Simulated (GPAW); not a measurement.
# AlAs (F-43m) in GPAW: settings compared

Aim: see how the results for AlAs move with the level of theory and the settings. Levels: LDA, AM05. Tasks: dielectric tensor.

Program: GPAW 26.7.0. These are calculated values, not measurements. Logs are shortened: lines on timing, memory, paths and dates and some standing lists are left out, and cuts for length are marked. The log counts tension as positive stress, the text compression.

**The experiment to reproduce.**

From a printed reference work, textbook, for a bulk crystal of AlAs: high-frequency dielectric constant 8.16.

The runs below are set against these values where they give the same quantity.

## 1. The crystal as given

The structure is cubic, space group F-43m (No. 216). The conventional cell has a = 5.661 Å, b = 5.661 Å, c = 5.661 Å, α = 90.00°, β = 90.00°, γ = 90.00°. As (site symmetry -43m) is surrounded by 4 Al at 2.45 Å. Al (site symmetry -43m) is surrounded by 4 As at 2.45 Å.

## 2. Dielectric tensor, LDA

File run.py:

```python
import numpy as np
from ase import Atoms
from ase.dft.bandgap import bandgap
from ase.io import write
from gpaw import GPAW, PW
from gpaw.response.df import DielectricFunction

atoms = Atoms(['As', 'Al'],
              cell=[[0.0, 2.8304, 2.8304],
                    [2.8304, 0.0, 2.8304],
                    [2.8304, 2.8304, 0.0]],
              scaled_positions=[[0.75, 0.75, 0.75],
                                [0.0, 0.0, 0.0]],
              pbc=True)

calc = GPAW(mode=PW(400),
            xc='LDA',
            kpts={'size': (7, 7, 7), 'gamma': True},
            occupations={'name': 'fermi-dirac', 'width': 0.001},
            nbands=11,
            convergence={'density': 1e-06},
            maxiter=150,
            txt='gpaw.txt')
atoms.calc = calc
energy = atoms.get_potential_energy()
calc.write('gs.gpw')
write('result.traj', atoms)
print(f'Energy: {energy:.6f} eV')
print('Fermi level:', round(calc.get_fermi_level(), 4), 'eV')
print(f'Gap: {bandgap(calc)[0]:.4f} eV, direct: {bandgap(calc, direct=True)[0]:.4f} eV')

for size in [(20, 20, 20)]:
    name = 'x'.join(str(n) for n in size)
    dense = calc.fixed_density(kpts={'size': size, 'gamma': True},
                               nbands=30, convergence={'bands': 24, 'eigenstates': 1e-7},
                               update_fermi_level=True, txt=f'dense-{name}.txt')
    dense.write(f'{name}.gpw', mode='all')
    df = DielectricFunction(f'{name}.gpw', frequencies=np.array([0.0]), hilbert=False, eta=0.001,
                            ecut=80, nbands=24, intraband=False, txt=f'df-{name}.txt')
    for xc in ['RPA']:
        for direction in ['x', 'y', 'z', [0, 1, 1], [1, 0, 1], [1, 1, 0]]:
            e0, e = df.get_macroscopic_dielectric_constant(xc=xc, direction=direction)
            print(f'{name} {xc} {direction}: {e0:.4f} without, {e:.4f} with local fields')
```

Potentials or basis: the program's PAW data sets (release 1.2.1) made for this functional, pw.

Run with:

```
$ OMP_NUM_THREADS=1 python run.py
```

gpaw.txt:

```text
__  _  _
 | _ |_)|_||  |
 |__||  | ||/\| - 26.7.0

Input parameters:
  mode=PW(ecut=400.0),
  convergence={'density': 1e-06},
  kpts=MonkhorstPack(size=(7, 7, 7), gamma=True),
  maxiter=150,
  nbands=11,
  occupations=Occupations(name='fermi-dirac', width=0.001),
  xc=XC(name='LDA')

Diagonalizing LCAO Hamiltonian
Converting LCAO to pw mode

                    As

       Al

Atoms  # Å, Bohr magnetons
|   | symbol |        x |        y |        z |    initial magnetic moments |
|---|--------|----------|----------|----------|-----------------------------|
| 0 |     As | 4.245600 | 4.245600 | 4.245600 | ( 0.0000,  0.0000,  0.0000) |
| 1 |     Al | 0.000000 | 0.000000 | 0.000000 | ( 0.0000,  0.0000,  0.0000) |

Unit cell  # Å
| periodic |        x |        y |        z |  lengths |    angles |
|----------|----------|----------|----------|----------|-----------|
|      yes | 0.000000 | 2.830400 | 2.830400 | 4.002790 | 60.000000 |
|      yes | 2.830400 | 0.000000 | 2.830400 | 4.002790 | 60.000000 |
|      yes | 2.830400 | 2.830400 | 0.000000 | 4.002790 | 60.000000 |

Number of symmetries: 24
Symmetry operations  # r_c * U_cc + t_c -> r_c
|    | kind |            matrix            |
|----|------|------------------------------|
|  0 |  E   |  1, 0, 0,  0, 1, 0,  0, 0, 1 |
|  1 |  σ   |  1, 0, 0,  0, 0, 1,  0, 1, 0 |
|  2 |  σ   |  1, 0,-1,  0, 1,-1,  0, 0,-1 |
|  3 |  C3  |  1, 0,-1,  0, 0,-1,  0, 1,-1 |
|  4 |  C3  |  1,-1, 0,  0,-1, 1,  0,-1, 0 |
|  5 |  σ   |  1,-1, 0,  0,-1, 0,  0,-1, 1 |
|  6 |  σ   |  0, 1, 0,  1, 0, 0,  0, 0, 1 |
|  7 |  C3  |  0, 1, 0,  0, 0, 1,  1, 0, 0 |
|  8 |  C2  |  0, 1,-1,  1, 0,-1,  0, 0,-1 |
|  9 |  S4  |  0, 1,-1,  0, 0,-1,  1, 0,-1 |
| 10 |  C3  |  0, 0, 1,  1, 0, 0,  0, 1, 0 |
| 11 |  σ   |  0, 0, 1,  0, 1, 0,  1, 0, 0 |
| 12 |  S4  |  0, 0,-1,  1, 0,-1,  0, 1,-1 |
| 13 |  C3  |  0, 0,-1,  0, 1,-1,  1, 0,-1 |
| 14 |  S4  |  0,-1, 1,  1,-1, 0,  0,-1, 0 |
| 15 |  C2  |  0,-1, 1,  0,-1, 0,  1,-1, 0 |
| 16 |  C3  |  0,-1, 0,  1,-1, 0,  0,-1, 1 |
| 17 |  S4  |  0,-1, 0,  0,-1, 1,  1,-1, 0 |
| 18 |  S4  | -1, 1, 0, -1, 0, 1, -1, 0, 0 |
| 19 |  C3  | -1, 1, 0, -1, 0, 0, -1, 0, 1 |
| 20 |  C3  | -1, 0, 1, -1, 1, 0, -1, 0, 0 |
| 21 |  S4  | -1, 0, 1, -1, 0, 0, -1, 1, 0 |
| 22 |  σ   | -1, 0, 0, -1, 1, 0, -1, 0, 1 |
| 23 |  C2  | -1, 0, 0, -1, 0, 1, -1, 1, 0 |

BZ-sampling:
  Number of BZ points: 343
  Number of IBZ points: 20

  Monkhorst-Pack size: [7, 7, 7]
  Monkhorst-Pack shift: [0, 0, 0]

K-points  # in reciprocal-cell coordinates
|     |                                coordinates |     weight |
|-----|--------------------------------------------|------------|
|   0 | (  0.00000000,   0.00000000,   0.00000000) | 0.00291545 |
|   1 | (  0.14285714,   0.14285714,   0.00000000) | 0.01749271 |
|   2 | (  0.14285714,   0.14285714,   0.14285714) | 0.02332362 |
|   3 | (  0.28571429,   0.14285714,   0.14285714) | 0.03498542 |
|   4 | (  0.28571429,   0.28571429,   0.00000000) | 0.01749271 |
|   5 | (  0.28571429,   0.28571429,   0.14285714) | 0.06997085 |
|   6 | (  0.28571429,   0.28571429,   0.28571429) | 0.02332362 |
|   7 | (  0.42857143,  -0.28571429,  -0.28571429) | 0.03498542 |
|   8 | (  0.42857143,   0.28571429,  -0.42857143) | 0.13994169 |
|   9 | (  0.42857143,   0.28571429,  -0.28571429) | 0.06997085 |
| ... |                                            |            |
|  19 | (  0.42857143,   0.42857143,   0.42857143) | 0.02332362 |

Plane wave coefficients: 869
Cutoff: 400.0 eV

Spin-components: 1 (collinear spins)
Bands:           11
Projectors:      10
Spin-degeneracy: 2
Datatype:        complex128

Parallelization:
  kpt:    1
  domain: 1
  band:   1

Density:
  Valence electrons: 8.0
  Components: 1
  Grid points: [20 20 20]
  Charge: 0.0  # |e|

Potential:
  Grid points: [20 20 20]

species:
  As:
    name:    Arsenic
    Z:       33.0
    valence: 5
    core:    28
    charge:  0.0  # [|e|]
    compensation charges:
      type: gauss
      rc: 0.33  # [Å]
      lmax: 2
    cutoffs:
      filter: 1.87  # [Å]
      core: 2.96  # [Å]
    projectors
    | kind |    occ | energy [eV] | rcut [Å] |
    |------|--------|-------------|----------|
    |   4s |  2.000 |     -14.691 |    1.058 |
    |   4p |  3.000 |      -5.342 |    1.058 |
    |    s |        |      12.520 |    1.058 |
    |    p |        |      21.869 |    1.058 |
    |    d |        |       0.000 |    1.058 |

    Using partial waves for As as LCAO basis

  Al:
    name:    Aluminium
    Z:       13.0
    valence: 3
    core:    10
    charge:  0.0  # [|e|]
    compensation charges:
      type: gauss
      rc: 0.34  # [Å]
      lmax: 2
    cutoffs:
      filter: 1.91  # [Å]
      core: 2.36  # [Å]
    projectors
    | kind |    occ | energy [eV] | rcut [Å] |
    |------|--------|-------------|----------|
    |   3s |  2.000 |      -7.830 |    1.085 |
    |   3p |  1.000 |      -2.783 |    1.085 |
    |    s |        |      19.382 |    1.085 |
    |    p |        |      24.428 |    1.085 |
    |    d |        |       0.000 |    1.085 |

    Using partial waves for Al as LCAO basis

Reference energy: -67998.329131  # eV

eigensolver:
  PPCG
  Converge bands: occupied
  niter=2

density mixing:
  MSR1-Mixer
  Pratt-step length: 0.05
  Maximum mixing coefficient: 0.75
  Old densities: 10
  SVD Regularization: 0.005
  Good broyden scale: 1.0
  Trust region scale: 1.0
  Backstep threshold: 4.0
  History deletion threshold: 6.0
  Fourier metric: weight=20.0, sigma=0.015

occupation numbers:
  Fermi-Dirac:
    width: 0.0010  # eV

poisson solver:
  ecut: 3200.0  # eV

xc functional:
  name: None

convergence criteria:
- Maximum integral of absolute [dens]ity change: 1e-06 electrons / valence electron
- Maximum [total energy] change in last 3 cyles: 0.0005 eV / valence electron
- Maximum integral of absolute [eigenst]ate change: 4e-08 eV^2 / valence electron
maximum number of iterations: 150

SCF iterations
|iter     | |      energy | eigst |  dens |
|---------|-|-------------|-------|-------|
|iter:   1| |  -10.709827 | -0.42 |       |
|iter:   2| |  -10.675204 | -2.66 | -0.82 |
|iter:   3| |  -10.502552 | -2.09 | -0.85 |
|iter:   4| |  -10.499572 | -3.65 | -1.49 |
|iter:   5| |  -10.499346c| -4.72 | -2.05 |
|iter:   6| |  -10.499337c| -6.09 | -2.84 |
|iter:   7| |  -10.499337c| -7.67c| -3.75 |
|iter:   8| |  -10.499337c| -7.70c| -4.16 |
|iter:   9| |  -10.499337c| -9.06c| -5.48 |
|iter:  10| |  -10.499337c| -9.65c| -6.14c|

Converged in 10 steps
Energy contributions relative to reference atoms: (reference = -67998.329131)

Energy contributions:
  Kinetic:          19.572253
  Coulomb:         -17.488961
  Zero:             -0.009689
  External:          0.000000
  Xc:              -12.572940
  Entropy:          -0.000000
  Spinorbit:         0.000000
  ----------------------------
  Free energy:     -10.499337
  Extrapolated:    -10.499337

dipole moment: (-6.425742, -6.425742, -6.425742)  # |e|*Ang

Fermi level: 4.750
Eigenvalues  # (at kpt = [0.000, 0.000, 0.000])
| band index |      eig [eV] | occ [0-2] |
|------------|---------------|-----------|
|          0 |        -7.838 |     2.000 |
|          1 |         4.068 |     2.000 |
|          2 |         4.068 |     2.000 |
|          3 |         4.068 |     2.000 |
|          4 |         5.937 |     0.000 |
|          5 |         8.329 |     0.000 |
|          6 |         8.329 |     0.000 |
|          7 |         8.329 |     0.000 |
|          8 |        12.736 |     0.000 |
|          9 |        13.141 |     0.000 |
|         10 |        13.141 |     0.000 |

Gap: 1.453 eV
Transition (v -> c):
  (s=0, k=0, n=3, [0.00, 0.00, 0.00]) -> (s=0, k=16, n=4, [0.43, 0.43, 0.00])
Direct/indirect transitions are different
Direct gap: 1.869 eV
Transition at: (s=0, k=0, n=3, [0.00, 0.00, 0.00])
# Writing to gs.gpw (mode='')
```

Run time: 98 s. Hardware: 1 thread of Arm Neoverse V1, shared host; peak memory 0.39 GiB.

What came out:

```yaml
Free_energy: -10.4993 eV
Band_gap_on_the_k_mesh: 1.45 eV, indirect (least direct gap 1.87 eV)
Electronic_dielectric_tensor_diagonal: 8.89
```

Electronic dielectric tensor:
```
8.89 0.00 0.00
0.00 8.89 0.00
0.00 0.00 8.89
```

Caveat: the long-wavelength limit can be off by a per cent or two.

## 3. Dielectric tensor, AM05

Changes to run.py since step 2:

```diff
@@ -4,4 +4,6 @@
 from ase.io import write
-from gpaw import GPAW, PW
+from gpaw import GPAW, PW, setup_paths
 from gpaw.response.df import DielectricFunction
+
+setup_paths.insert(0, '.')
 
@@ -16,3 +18,3 @@
 calc = GPAW(mode=PW(400),
-            xc='LDA',
+            xc='AM05',
             kpts={'size': (7, 7, 7), 'gamma': True},
```

Potentials or basis: PAW data sets generated in the run's folder for this functional, pw.

Run with:

```
$ gpaw-setup -f AM05 Al As
$ OMP_NUM_THREADS=1 python run.py
```

gpaw.txt:

```text
__  _  _
 | _ |_)|_||  |
 |__||  | ||/\| - 26.7.0

Input parameters:
  mode=PW(ecut=400.0),
  convergence={'density': 1e-06},
  kpts=MonkhorstPack(size=(7, 7, 7), gamma=True),
  maxiter=150,
  nbands=11,
  occupations=Occupations(name='fermi-dirac', width=0.001),
  xc=XC(name='AM05')

Diagonalizing LCAO Hamiltonian
Converting LCAO to pw mode

                    As

       Al

Atoms  # Å, Bohr magnetons
|   | symbol |        x |        y |        z |    initial magnetic moments |
|---|--------|----------|----------|----------|-----------------------------|
| 0 |     As | 4.245600 | 4.245600 | 4.245600 | ( 0.0000,  0.0000,  0.0000) |
| 1 |     Al | 0.000000 | 0.000000 | 0.000000 | ( 0.0000,  0.0000,  0.0000) |

Unit cell  # Å
| periodic |        x |        y |        z |  lengths |    angles |
[... 169 lines left out ...]
|iter:   3| |   -9.593164 | -2.07 | -0.87 |
|iter:   4| |   -9.592799 | -3.39 | -1.48 |
|iter:   5| |   -9.592834c| -4.49 | -2.03 |
|iter:   6| |   -9.592838c| -6.16 | -2.85 |
|iter:   7| |   -9.592838c| -7.84c| -3.76 |
|iter:   8| |   -9.592838c| -8.66c| -4.22 |
|iter:   9| |   -9.592838c| -9.42c| -5.41 |
|iter:  10| |   -9.592838c| -9.73c| -5.91 |
|iter:  11| |   -9.592838c|-10.81c| -6.86c|

Converged in 11 steps
Energy contributions relative to reference atoms: (reference = -68005.749928)

Energy contributions:
  Kinetic:          19.179138
  Coulomb:         -17.065597
  Zero:             -0.021364
  External:          0.000000
  Xc:              -11.685016
  Entropy:          -0.000000
  Spinorbit:         0.000000
  ----------------------------
  Free energy:      -9.592838
  Extrapolated:     -9.592838

dipole moment: (-6.352319, -6.352319, -6.352319)  # |e|*Ang

Fermi level: 5.059
Eigenvalues  # (at kpt = [0.000, 0.000, 0.000])
| band index |      eig [eV] | occ [0-2] |
|------------|---------------|-----------|
|          0 |        -7.599 |     2.000 |
|          1 |         4.267 |     2.000 |
|          2 |         4.267 |     2.000 |
|          3 |         4.267 |     2.000 |
|          4 |         6.295 |     0.000 |
|          5 |         8.526 |     0.000 |
|          6 |         8.526 |     0.000 |
|          7 |         8.526 |     0.000 |
|          8 |        13.177 |     0.000 |
|          9 |        13.270 |     0.000 |
|         10 |        13.270 |     0.000 |

Gap: 1.497 eV
Transition (v -> c):
  (s=0, k=0, n=3, [0.00, 0.00, 0.00]) -> (s=0, k=16, n=4, [0.43, 0.43, 0.00])
Direct/indirect transitions are different
Direct gap: 2.028 eV
Transition at: (s=0, k=0, n=3, [0.00, 0.00, 0.00])
# Writing to gs.gpw (mode='')
```

Wall time 1.7 min (1 thread of Arm Neoverse V1, shared host); peak memory 0.39 GiB.

Results:

- Free energy: -9.5928 eV
- Band gap on the k mesh: 1.50 eV, indirect (least direct gap 2.03 eV)
- Electronic dielectric tensor (diagonal): 8.61

Electronic dielectric tensor:
```
8.61 0.00 0.00
0.00 8.61 0.00
0.00 0.00 8.61
```

Caveat: the long-wavelength limit can be off by a per cent or two.

## 4. How close it comes

Step 2. Against the measured high-frequency dielectric constant of AlAs, 8.16 (a printed reference work, textbook), the calculated 8.89 is off by +9.0 %.

Step 3. Measured high-frequency dielectric constant of AlAs: 8.16 (a printed reference work, textbook). This calculation gives 8.61 (+5.6 %).
